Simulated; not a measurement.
CaMg2As2 (started from an entry of an open crystallographic database), relaxed with r2SCAN: 3 runs in a PAW code, each a calculation of independent-particle optics. It is trigonal, P-3m1 (No. 164); a = 4.347 Å, c = 7.116 Å in the conventional setting, 23.29 Å³ an atom. Ca has 6 As at 3.08 Å; Mg has 4 As at 2.64–2.73 Å; As has 4 Mg at 2.64–2.73 Å and 3 Ca at 3.08 Å. No spin polarisation and no zero-point or thermal motion.

```
CELL_PARAMETERS angstrom
4.34723 0.00000 0.00000
-2.17362 3.76481 0.00000
0.00000 0.00000 7.11597
ATOMIC_POSITIONS crystal
Ca 0.00000 0.00000 0.00000
Mg 0.33333 0.66667 0.63383
Mg 0.66667 0.33333 0.36617
As 0.33333 0.66667 0.25072
As 0.66667 0.33333 0.74928
```

On meshes this coarse, single peaks can be features of the mesh. No local fields, no excitons; the zone sum runs over the cells of the mesh, and ε∞ includes the bands left out of the spectrum. Up to four peaks are listed, those above 15 % of the tallest and inside the complete range; the four can differ from row to row.

```csv
functional,k mesh,broadening (eV),scissors (eV),range (eV),direct gap on the mesh before scissors (eV),ε∞ xx,ε∞ yy,ε∞ zz,complete up to (eV),tallest peaks of mean ε₂ (eV)
PBE,6×6×4,0.1,0.00,0–13,1.65,9.54,9.54,10.00,13.0,3.30 3.85 4.70 5.90
r2SCAN,6×6×4,0.1,0.00,0–13,2.34,7.85,7.85,8.22,13.0,3.75 4.35 5.25 6.45
PBE,6×6×4,0.1,0.76 (to HSE06),0–13,1.65,8.17,8.17,8.52,13.0,4.10 4.60 5.50 6.65
```

The fundamental gap is indirect (1.26 eV with PBE on 6×6×4); the table holds the direct one.

Spin-orbit coupling is left out.

Run times: 3 timed runs behind this (inputs of 5 atoms) took 92 s to 2.1 min of wall time each, on 2 threads of AMD EPYC 7R13 (Zen 3). Launch command: `dft run input.yaml --threads 2 --pin off --max-ram 20275MiB --backend cpu --events-out ev --progress --plain --runs-dir out`. The hosts were shared, and the program was a development build.
